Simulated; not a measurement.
## ScF3, space group Pm-3m: a comparison of functionals at one structure, step by step

Program: the DFT code, driven from Python.

Run as a notebook:

```python
import dft as az
from pymatgen.core import Lattice, Structure
from pymatgen.io.ase import AseAtomsAdaptor
from tabulate import tabulate
```

```python
pmg_structure = Structure(
    Lattice([[4.01245, 0.0, 0.0], [0.0, 4.01245, 0.0], [0.0, 0.0, 4.01245]]),
    ["Sc", "F", "F", "F"],
    [
        [0.0, 0.0, 0.0],
        [0.5, 0.0, 0.0],
        [0.0, 0.5, 0.0],
        [0.0, 0.0, 0.5],
    ],
)
structure = az.Crystal.from_ase(AseAtomsAdaptor.get_atoms(pmg_structure))
```

```python
job = structure.calculation()
job = job.pseudopotentials("paw", paw={"folder": "soft_1"})
job = job.basis(34 * az.Ry).kpoints(mesh=(6, 6, 6))
job = job.occupations("Fixed").stress()
job = job.band_table()
```

```python
rows = []
for value in ["blyp", "lda", "pbesol"]:
    rep = job.functional(value).run().report
    rows.append((value, rep["free_energy_ev"] / len(rep["lattice"]["sites"]), rep["n_iterations"], sum(rep["stress_gpa"][i][i] for i in range(3)) / 3, rep["gap_by_band_count_ev"], rep["n_kpoints"]))
```

    DeckWarning: soft_1/Sc.paw: the record states the generating functional pbe (its physics header spells it `PBE`), which answers neither for hamiltonian.xc's functional nor for the lda family's — results may be inconsistent (PPs are generated against a specific XC)
    DeckWarning: soft_1/F.paw: the record states the generating functional pbe (its physics header spells it `PBE`), which answers neither for hamiltonian.xc's functional nor for the lda family's — results may be inconsistent (PPs are generated against a specific XC)

```python
print(tabulate(rows, headers=["functional", "F/atom (eV)", "iterations", "P (GPa)", "gap by band count (eV)", "k-points"], floatfmt=".4f", tablefmt="github"))
```

    | functional   |   F/atom (eV) |   iterations |   P (GPa) |   gap by band count (eV) |   k-points |
    |--------------|---------------|--------------|-----------|--------------------------|------------|
    | blyp         |    -1145.5764 |            9 |    5.4292 |                   6.3528 |         20 |
    | lda          |    -1119.4518 |            9 |   -2.9845 |                   6.2120 |         20 |
    | pbesol       |    -1130.0530 |            9 |    0.6395 |                   6.2952 |         20 |

From lowest to highest: LDA (-3.0 GPa), PBEsol (0.6 GPa) and BLYP (5.4 GPa). At a fixed cell a lower pressure usually means a smaller equilibrium volume, so LDA prefers the smallest cell and BLYP the largest. Gaps by band count in the reports: BLYP 6.35 eV, LDA 6.21 eV and PBEsol 6.30 eV (Kohn-Sham values on this mesh, as a rule under measured gaps).

What to keep in mind:
- The run is spin-unpolarised.
- Semilocal gaps usually lie well under measured ones.
- The PAW files read here were made with PBE, not with each functional that runs on them.
- Pressure is positive in compression.
- The structure is a deposited one; some such entries were measured under pressure or heat, so a shift against it needn't be the functional's error alone.
- Levels are Kohn-Sham eigenvalues on this mesh.
- Warnings are shown shortened and without file and line.
- Total energies of different functionals can't be compared; pressures, moments and gaps at this one structure can.
- Run time: 11 s on 1 thread of Intel(R) Xeon(R) Processor @ 2.30GHz, with other jobs on the host, peak memory 0.57 GiB.
